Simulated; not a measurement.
# GaN: the cost of one run

Computed with an electronic-structure code (DFT PBEsol, scalar-relativistic, plane waves, PAW, unless a step's input says otherwise).

## 1. Starting point

The structure is cubic, space group F-43m (No. 216). The conventional cell has a = 4.498 Å, b = 4.498 Å, c = 4.498 Å, α = 90.00°, β = 90.00°, γ = 90.00°. Ga (site symmetry -43m) has 4 N at 1.95 Å as nearest neighbours. Around N (site symmetry -43m) lie 4 Ga at 1.95 Å.

Structure file:

```xyz
2
Lattice="0.0000 2.2490 2.2490 2.2490 0.0000 2.2490 2.2490 2.2490 0.0000" Properties=species:S:1:pos:R:3 pbc="T T T"
Ga    0.0000    0.0000    0.0000
N     3.3734    3.3734    3.3734
```

It goes back to an entry of the Materials Project.

This cell was relaxed beforehand with the same method: volume 11.37 Å³/atom, gap on the mesh 1.70 eV.

## 2. Setting up the map

The energy is mapped over a normal mode and a strain (zone-centre modes of the cell shown).

- amplitude of mode 4 (537 cm⁻¹), largest displacement in the unstrained cell: 9 values from −0.130 to 0.130 Å
- normal strain along x: 7 values from −7.00 to 7.00 %

Nothing else is relaxed (the pattern is fixed in fractional coordinates). Energies count from the relaxed high-symmetry cell. Points are written as (first, second).

The modes come from a phonon run on the reference cell, made beforehand.

The patterns, per unit of each coordinate (Å):

```csv
atom,x1,y1,z1
Ga1,-0.201,0.000,0.000
N2,1.000,0.000,0.000
```

## 3. The run at (0.000 Å, −7.00 %)

File input.yaml:

```yaml
crystal:
  lattice:
    - [0.0, 2.2489555081, 2.2489555081]
    - [2.0915286225, 0.0, 2.2489555081]
    - [2.0915286225, 2.2489555081, 0.0]
  atoms:
    - { symbol: Ga, position: [0.0, 0.0, 0.0] }
    - { symbol: "N", position: [0.75, 0.75, 0.75] }
basis:
  ecutwfc: 520.0
kpoints:
  mp_grid: { grid: [10, 10, 10] }
hamiltonian:
  xc: pbesol
  pseudopotentials: { kind: paw }
scf:
  occupations: { method: gaussian, width: 0.05 }
output:
  forces: true
  stress: true
  eigenvalues: true
```

Command:

```sh
dft run input.yaml --threads 1 --pin off --max-ram 2048MiB --backend cpu --events-out ev --progress --plain --runs-dir out
```

**Question.** How long does this run take on 1 thread of Arm Neoverse N1, shared host, and how much memory does it need?

About 6.2 s, with a peak of 0.32 GiB.
